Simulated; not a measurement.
# TaRu under changes of volume

One of the cells (16.185 Å³/atom); the others are scaled copies at fixed shape and fractional positions:

```
CELL_PARAMETERS angstrom
3.18700 0.00000 0.00000
0.00000 3.18700 0.00000
0.00000 0.00000 3.18700
ATOMIC_POSITIONS crystal
Ta 0.50000 0.50000 0.50000
Ru 0.00000 0.00000 0.00000
```

```yaml
Program: an electronic-structure code
Functional: PBE0
Potentials_or_basis: built-in PAW
Cutoff: "420 eV (not typed: the program's choice for these potentials)"
k_mesh: 6 × 6 × 6
Occupations: fermi-dirac, width 0.05 eV
Spin: no spin polarisation
```

```tsv
volume (Å³/atom)	energy over the lowest point (meV/atom)	pressure (GPa)
15.214	6.82	6.6
15.538	0.00	0.4
15.861	1.86	-4.4
16.185	16.00	-9.5
16.509	40.03	-14.2
16.833	?	?
17.156	113.63	-22.0
```

Q: What does the run at 16.833 Å³/atom give?

A: Energy over the lowest point 72.89 meV/atom; pressure -18.3 GPa.

Worked out: A Birch-Murnaghan fit of order 3 (a polynomial in V^(-2/3)) to the other rows has its minimum at 15.60 Å³/atom with B0 = V·E''(V) = 260 GPa (rough, since the energies scatter). It gives 72.41 meV/atom at 16.833 Å³/atom, against the run's 72.89, and -dE/dV = -18.4 GPa, against -18.3.

Energies are extrapolated to zero smearing.

Caveats: the PAW data sets come from PBE, with cores solved anew for the run's functional, which leaves a small shift of forces and pressure; the thresholds are loose for stress.

Timing: 7 timed runs behind this (PBE0 single point; inputs of 2 atoms) took 13 to 33 s of wall time each (median 18 s), on one NVIDIA H100 GPU, with 2 threads of AMD EPYC 7R13 (Zen 3). The hosts were shared, and the program was a development build.
